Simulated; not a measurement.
# ZrAs2: further runs on the relaxed cell

An exercise on one series of results from a longer session: the logs are not shown, and one member is left open.

Method: DFT PBE, scalar-relativistic, plane waves, PAW.

1 further run of the same task is left out (set aside as unsound or not needed).

## The structure to begin with

It takes space group Pnma (No. 62, orthorhombic). The conventional cell has a = 6.846 Å, b = 3.717 Å, c = 9.122 Å, α = 90.00°, β = 90.00°, γ = 90.00°. Zr (site symmetry m) has 9 As at 2.80 to 2.99 Å as nearest neighbours. As (site symmetry m) is surrounded by 5 Zr at 2.83 to 2.99 Å and 2 As at 2.92 Å. As (site symmetry m) has 4 As at 2.60 to 2.92 Å and 4 Zr at 2.80 to 2.90 Å as nearest neighbours.

Coordinates:

```cif
data_structure
_symmetry_space_group_name_H-M 'Pnma'
_symmetry_Int_Tables_number 62
_cell_length_a 6.8459
_cell_length_b 3.7174
_cell_length_c 9.1222
_cell_angle_alpha 90.000
_cell_angle_beta 90.000
_cell_angle_gamma 90.000
_cell_volume 232.15
loop_
_atom_site_label
_atom_site_type_symbol
_atom_site_symmetry_multiplicity
_atom_site_Wyckoff_symbol
_atom_site_fract_x
_atom_site_fract_y
_atom_site_fract_z
_atom_site_occupancy
Zr1 Zr 4 c 0.77208 0.75000 0.83796 1
As1 As 4 c 0.91739 0.75000 0.14742 1
As2 As 4 c 0.87991 0.75000 0.54240 1
```

This cell was relaxed beforehand with the same method: volume 19.35 Å³/atom, gap on the mesh none (metal).

The first run:

File input.yaml:

```yaml
crystal:
  lattice:
    - [6.8458670354, 0.0, 0.0]
    - [0.0, 3.717438626, 0.0]
    - [0.0, 0.0, 9.1221567323]
  atoms:
    - { symbol: Zr, position: [0.7720755332, 0.75, 0.8379561775] }
    - { symbol: Zr, position: [0.2279244668, 0.25, 0.1620438225] }
    - { symbol: Zr, position: [0.7279244668, 0.25, 0.3379561775] }
    - { symbol: Zr, position: [0.2720755332, 0.75, 0.6620438225] }
    - { symbol: As, position: [0.9173880651, 0.75, 0.1474185705] }
    - { symbol: As, position: [0.0826119349, 0.25, 0.8525814295] }
    - { symbol: As, position: [0.5826119349, 0.25, 0.6474185705] }
    - { symbol: As, position: [0.4173880651, 0.75, 0.3525814295] }
    - { symbol: As, position: [0.8799053562, 0.75, 0.5424031033] }
    - { symbol: As, position: [0.1200946438, 0.25, 0.4575968967] }
    - { symbol: As, position: [0.6200946438, 0.25, 0.0424031033] }
    - { symbol: As, position: [0.3799053562, 0.75, 0.9575968967] }
basis:
  ecutwfc: 420
kpoints:
  mp_grid: { grid: [6, 10, 4] }
hamiltonian:
  xc: pbesol
scf:
  occupations: { method: gaussian, width: 0.1 }
output:
  forces: true
  stress: true
  eigenvalues: true
relax:
  adjacent_minimum: "off"
  f_tol: 0.005
  max_steps: 50
  cell: { stress_tol: 0.05 }
```

The run is started by

```sh
dft run input.yaml --threads 4 --pin off --max-ram 10240MiB --backend cpu --events-out ev --progress --plain --runs-dir out
```

Steps of the session up to this table: The cell under PBEsol; The cell under PBE+D3(BJ); The cell under LDA.

One of the session's tables, all rows but one given; the rest of the session is left out.

It belongs to the step «Relaxed cells side by side». 

| functional | a (Å) | b (Å) | c (Å) | volume (Å³/atom) |
| --- | --- | --- | --- | --- |
| PBE | 6.846 | 3.717 | 9.122 | 19.35 |
| PBEsol | ? | ? | ? | ? |
| PBE+D3(BJ) | 6.757 | 3.666 | 9.007 | 18.59 |
| LDA | 6.712 | 3.642 | 8.946 | 18.23 |

**Question.** Estimate the row for PBEsol.

The run gave: a (Å): 6.757; b (Å): 3.667; c (Å): 9.010; volume (Å³/atom): 18.60.

Wall time of the runs with 12 atoms in the input, where recorded: PBE+D3(BJ) cell relaxation, 4 min; LDA cell relaxation, 4.1 min; PBEsol cell relaxation, 4.5 min; PBE cell relaxation, 4.9 min. They ran on 4 threads of Arm Neoverse V1. The times give a sense of scale, and aren't a controlled comparison. The hosts were shared, so the times are rough. The program was a development build.
